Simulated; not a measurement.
# ZrO2 (Fm-3m): reference runs

Aim: a first look at ZrO2 with PBE, on the cell as given and on a disturbed one.

All numbers are computed with an electronic-structure code; they aren't measurements. Logs are shortened: lines on timing, memory, paths and dates and some standing lists are left out, and cuts for length are marked.

## (1) Starting point

The structure is cubic, space group Fm-3m (No. 225). The conventional cell has a = 5.090 Å, b = 5.090 Å, c = 5.090 Å, α = 90.00°, β = 90.00°, γ = 90.00°. Zr (site symmetry m-3m) has 8 O at 2.20 Å as nearest neighbours. O (site symmetry -43m) is surrounded by 4 Zr at 2.20 Å.

Measurements of this composition are mostly on another form, of space group No. 14.

## (2) Single point, PBE

input.yaml reads:

```yaml
crystal:
  lattice:
    - [0.0, 2.5450727058, 2.5450727058]
    - [2.5450727058, 0.0, 2.5450727058]
    - [2.5450727058, 2.5450727058, 0.0]
  atoms:
    - { symbol: Zr, position: [0.0, 0.0, 0.0] }
    - { symbol: O, position: [0.75, 0.75, 0.75] }
    - { symbol: O, position: [0.25, 0.25, 0.25] }
hamiltonian:
  xc: pbe
  pseudopotentials: { kind: paw }
kpoints:
  mp_grid: { grid: [9, 9, 9] }
scf:
  occupations: { method: fermi_dirac, width: 0.05 }
output:
  forces: true
  stress: true
  eigenvalues: true
```

Potentials or basis: built-in PAW.

The run is started by

```console
dft run input.yaml --threads 2 --pin off --max-ram 5632MiB --backend cpu --events-out ev --progress --plain --runs-dir out
```

Log:

```text
Warning: RAYON_NUM_THREADS=2 ignored (pool sized by the plan → 2); use --threads N
Engine: dft, x86_64-unknown-linux-gnu
Pseudopotentials: kind: paw
Pseudopotential: Zr, paw, valence charge 12, recommended cutoff 420 eV (normal), Zr.paw
Pseudopotential: O, paw, valence charge 6, recommended cutoff 420 eV (normal), O.paw
Functional definition: PBE
  parameter kappa = 0.804
  parameter beta = 0.06672455060314922
  exchange = pbe_x(kappa = kappa, mu = beta*pi^2/3)
  correlation = pbe_c(beta = beta)
Crystal: 3 atoms, lattice volume = 32.971 Å³
Basis set: ecut = 420 eV, 645 PW (Γ), exchange–correlation on 50×50×50 points (8 copies of the dense FFT grid, shifted against one another)
Bands: 16, of which v1, the nominal top of the filled ones, is band 12 counted from 1 (11 counted from 0)
Symmetry: 48 space group operations
Space group: Fm-3m (ITA 225), of the structure as read, at distance tolerance 3.2e-5 Å
k-points: 35 of 729
Non-local potential: Zr, projectors of the file, l = 0: 3, l = 1: 2, l = 2: 2, l = 3: 2
Non-local potential: O, projectors of the file, l = 0: 2, l = 1: 2, l = 2: 1
PAW form: soft (Blöchl's): semilocal exchange-correlation on the pseudo side does not see the compensation charge
PAW one-centre angular grid: Zr, 590 points (default); XC on 64 Gauss nodes
PAW one-centre angular grid: O, 110 points (default); XC on 64 Gauss nodes
Initial density: superposition of atomic densities (neutral atoms: chi_scale 0, normalization atom), corrected by the library's trained network
Initial wavefunctions: pseudopotential atomic-orbital guess
Functional: x = pbe(κ = 0.804, μ = 0.2195149727645171), c = pbe(β = 0.06672455060314922)
SCF iter   1: F=—  HF=-5323.814618 eV  |F-HF|=—  |Δ(HF+E_count)|=         —  Δρ=2.20e-3  dr2=1.08e-3  ethr=1.77e-3  ⟨swp⟩=5.5  Hψ=2568  notcnv=0
preconditioner: auto → none  [insulator: Δε(μ)=3.442 eV  Ē_g=17.265 eV  σ=0.050 eV  W_gap=1.00  n_scr=14 (ndim 8)  ℏωp=30.3 eV  f_vac=0.022  D(μ)=0.00/eV (n_scr^D=0)  ε∞_Penn≈4.1]
SCF iter   2: F=—  HF=-5323.814524 eV  |F-HF|=—  |Δ(HF+E_count)|=   9.44e-5  Δρ=1.51e-3  dr2=5.83e-4  ethr=4.50e-6  ⟨swp⟩=2.1  Hψ=1295  notcnv=0
SCF iter   3: F=—  HF=-5323.814411 eV  |F-HF|=—  |Δ(HF+E_count)|=   1.12e-4  Δρ=5.84e-4  dr2=1.77e-5  ethr=2.43e-6  ⟨swp⟩=2.0  Hψ=768  notcnv=0
SCF iter   4: F=—  HF=-5323.814576 eV  |F-HF|=—  |Δ(HF+E_count)|=   1.65e-4  Δρ=1.67e-4  dr2=1.58e-6  ethr=7.36e-8  ⟨swp⟩=2.0  Hψ=861  notcnv=0
iter 5 did not close the SCF: its close was put off for the readings that it lacked (scf_convergence_deferred on its scf_iter line)
SCF iter   5: F=-5323.814584 eV  HF=-5323.814584 eV  |F-HF|=4.61e-8  |Δ(HF+E_count)|=   7.46e-6  Δρ=1.41e-5  dr2=2.24e-8  ethr=6.57e-9  ⟨swp⟩=2.0  Hψ=980  notcnv=0
SCF iter   6: F=-5323.814584 eV  HF=-5323.814584 eV  |F-HF|=1.04e-9  |Δ(HF+E_count)|=   5.64e-8  Δρ=2.74e-6  dr2=1.65e-9  ethr=9.32e-11  ⟨swp⟩=2.0  Hψ=2021  notcnv=0
SCF 1 converged in 6 iterations: F = -5323.814584 eV  dr2 = 1.65e-9
SCF converged after 6 iterations
Free energy (F): -5323.814584 eV
Harris-Foulkes:  -5323.814584 eV  (|F-HF|=1.04e-9)
Internal energy: -5323.814584 eV  (E = F + TS)
E sigma→0 (E₀):  -5323.814584 eV
Fermi energy:    13.846259 eV
--- Per-component energies (eV) ---
  E_band       = -60.863108
  E_kinetic    = 687.985667
  E_local      = -1140.085388  (includes V_loc(G=0)·N_el)
  E_nonlocal   = 171.150888
  E_hartree    = 376.553699
  E_xc         = -312.129446
  E_vxc        = -383.070804  (∫ρ·V_xc dr)
  E_paw        = -3268.848719  (= ΣΔE_a)
  E_vpaw       = -149.954837  (= ΣTr[D̂ρ^β])
  E_aug_tail   = 0.005026  (compensation charges beyond the density's cutoff)
  E_ewald      = -1838.446312
  E_smearing   = -0.000000  (= −TS)
  E_closure    = 0.000000  (closes the sum)
  Σ components = -5323.814584   (vs F -5323.814584, Δ=0.00e0)
--- Forces (eV/Å), atoms counted from 1 ---
  atom   1  Zr    -0.00000000    -0.00000000     0.00000000
  atom   2  O      0.00000000    -0.00000000    -0.00000000
  atom   3  O      0.00000000    -0.00000000     0.00000000
  max |Σ_I F_I| component: 2.31e-18 eV/Å
--- Stress (GPa, compression-positive) ---
        3.689634       0.000000      -0.000000
        0.000000       3.689634       0.000000
       -0.000000       0.000000       3.689634
  P = ⅓ Tr σ = 3.6896 GPa (36.896 kbar)
--- Band table (eV; the first three rows and the last of 35) ---
  k-point 0: bands = ["-35.9304", "-13.7498", "-13.7498", "-13.7498", "-6.0464", "-3.4861", "6.9206", "6.9206", "6.9206", "11.6181", "11.6181", "11.6181", "15.5105", "15.5105", "18.7310", "21.5135"]
  k-point 1: bands = ["-35.9250", "-13.8393", "-13.7581", "-13.7581", "-5.8722", "-3.6122", "7.0406", "7.0406", "7.2552", "11.3212", "11.3919", "11.3919", "15.7436", "15.7436", "19.1249", "21.0790"]
  k-point 2: bands = ["-35.9111", "-14.0532", "-13.7790", "-13.7790", "-5.4657", "-3.8687", "7.3492", "7.3492", "8.0866", "10.6839", "10.9526", "10.9526", "16.1367", "16.1367", "19.1606", "20.9496"]
  k-point 34: bands = ["-35.8690", "-14.2687", "-14.1591", "-13.9176", "-4.3548", "-4.2634", "7.2979", "7.7083", "9.4982", "9.9138", "10.8817", "11.8039", "16.5210", "16.7154", "18.4215", "18.6234"]
```

Run time: 0.7 s. Hardware: 2 threads of AMD EPYC 7R43 (Zen 3), shared host; peak memory 0.35 GiB.

What came out:

* Free energy: -5323.8146 eV
* Pressure: 3.7 GPa
* Band gap on the k mesh: 3.41 eV, indirect (least direct gap 3.89 eV)

Caveat: odd divisions of the mesh miss points on the zone boundary, where band edges often lie, so the gap on the mesh can be too wide; the pressure holds a Pulay correction of +0.7 GPa for the finite cutoff. A k mesh can miss the band edges.

## (3) Single point, PBE (atoms moved at random, drawn with an rms of 0.05 Å)

Changes to input.yaml since step 2:

```diff
@@ -6,5 +6,5 @@
   atoms:
-    - { symbol: Zr, position: [0.0, 0.0, 0.0] }
-    - { symbol: O, position: [0.75, 0.75, 0.75] }
-    - { symbol: O, position: [0.25, 0.25, 0.25] }
+    - { symbol: Zr, position: [-0.011851, -0.003907, 0.01853] }
+    - { symbol: O, position: [0.755617, 0.755326, 0.734164] }
+    - { symbol: O, position: [0.254322, 0.260901, 0.233401] }
 hamiltonian:
```

Potentials or basis: built-in PAW.

The run is started by

```console
dft run input.yaml --threads 2 --pin off --max-ram 5632MiB --backend cpu --events-out ev --progress --plain --runs-dir out
```

Log:

```text
Warning: RAYON_NUM_THREADS=2 ignored (pool sized by the plan → 2); use --threads N
Engine: dft, x86_64-unknown-linux-gnu
Pseudopotentials: kind: paw
Pseudopotential: Zr, paw, valence charge 12, recommended cutoff 420 eV (normal), Zr.paw
Pseudopotential: O, paw, valence charge 6, recommended cutoff 420 eV (normal), O.paw
Functional definition: PBE
  parameter kappa = 0.804
  parameter beta = 0.06672455060314922
  exchange = pbe_x(kappa = kappa, mu = beta*pi^2/3)
  correlation = pbe_c(beta = beta)
Crystal: 3 atoms, lattice volume = 32.971 Å³
Basis set: ecut = 420 eV, 645 PW (Γ), exchange–correlation on 50×50×50 points (8 copies of the dense FFT grid, shifted against one another)
Bands: 16, of which v1, the nominal top of the filled ones, is band 12 counted from 1 (11 counted from 0)
Symmetry: 1 space group operations
Space group: P1 (ITA 1), of the structure as read, at distance tolerance 3.2e-5 Å
k-points: 365 of 729 (time reversal used)
[... 31 lines left out ...]
  E_vxc        = -383.159780  (∫ρ·V_xc dr)
  E_paw        = -3268.908258  (= ΣΔE_a)
  E_vpaw       = -150.023798  (= ΣTr[D̂ρ^β])
  E_aug_tail   = 0.005022  (compensation charges beyond the density's cutoff)
  E_ewald      = -1837.003143
  E_smearing   = -0.000000  (= −TS)
  E_closure    = 0.000000  (closes the sum)
  Σ components = -5323.785537   (vs F -5323.785537, Δ=0.00e0)
--- Forces (eV/Å), atoms counted from 1 ---
  atom   1  Zr    -0.29548399    -0.25361185     0.40191345
  atom   2  O      0.32974152     0.16363826    -0.15447837
  atom   3  O     -0.03424702     0.08998132    -0.24744624
  max |Σ_I F_I| component: 1.12e-5 eV/Å
--- Stress (GPa, compression-positive) ---
        4.863991       0.053397      -0.469222
        0.053397       4.867492      -0.915016
       -0.469222      -0.915016       4.826265
  P = ⅓ Tr σ = 4.8526 GPa (48.526 kbar)
--- Band table (eV; the first three rows and the last of 365) ---
  k-point 0: bands = ["-35.9043", "-13.7484", "-13.7297", "-13.7272", "-6.0438", "-3.5322", "6.9014", "6.9341", "6.9701", "11.4948", "11.5411", "11.5986", "15.6055", "15.6680", "18.6985", "21.4527"]
  k-point 1: bands = ["-35.8988", "-13.8388", "-13.7381", "-13.7355", "-5.8698", "-3.6527", "7.0235", "7.0468", "7.3015", "11.2696", "11.3139", "11.3351", "15.8228", "15.8783", "19.0883", "21.0490"]
  k-point 2: bands = ["-35.8848", "-14.0547", "-13.7591", "-13.7566", "-5.4671", "-3.8934", "7.3348", "7.3444", "8.1176", "10.6584", "10.8920", "10.9106", "16.1869", "16.2328", "19.0982", "20.9252"]
  k-point 364: bands = ["-35.8549", "-14.3923", "-13.8729", "-13.8181", "-4.9667", "-3.9220", "7.7284", "8.0860", "9.1960", "9.9929", "10.3136", "10.8675", "16.0533", "16.4969", "18.2122", "20.1487"]
```

Wall time 8.4 s (2 threads of AMD EPYC 7R43 (Zen 3), shared host); peak memory 0.54 GiB.

What came out:

```
Free energy            : -5323.7855 eV
Pressure               : 4.9 GPa
Largest force          : 0.560 eV/Å
Band gap on the k mesh : 3.48 eV, indirect (least direct gap 3.92 eV)
```

Forces in eV/Å, atoms in the order of the input:
```
Zr  -0.295 -0.254  0.402
O    0.330  0.164 -0.154
O   -0.034  0.090 -0.247
```

Stress tensor (GPa, compression positive):
```
 4.86  0.05 -0.47
 0.05  4.87 -0.92
-0.47 -0.92  4.83
```

Caveat: odd divisions of the mesh miss points on the zone boundary, where band edges often lie, so the gap on the mesh can be too wide; the pressure holds a Pulay correction of +0.7 GPa for the finite cutoff.
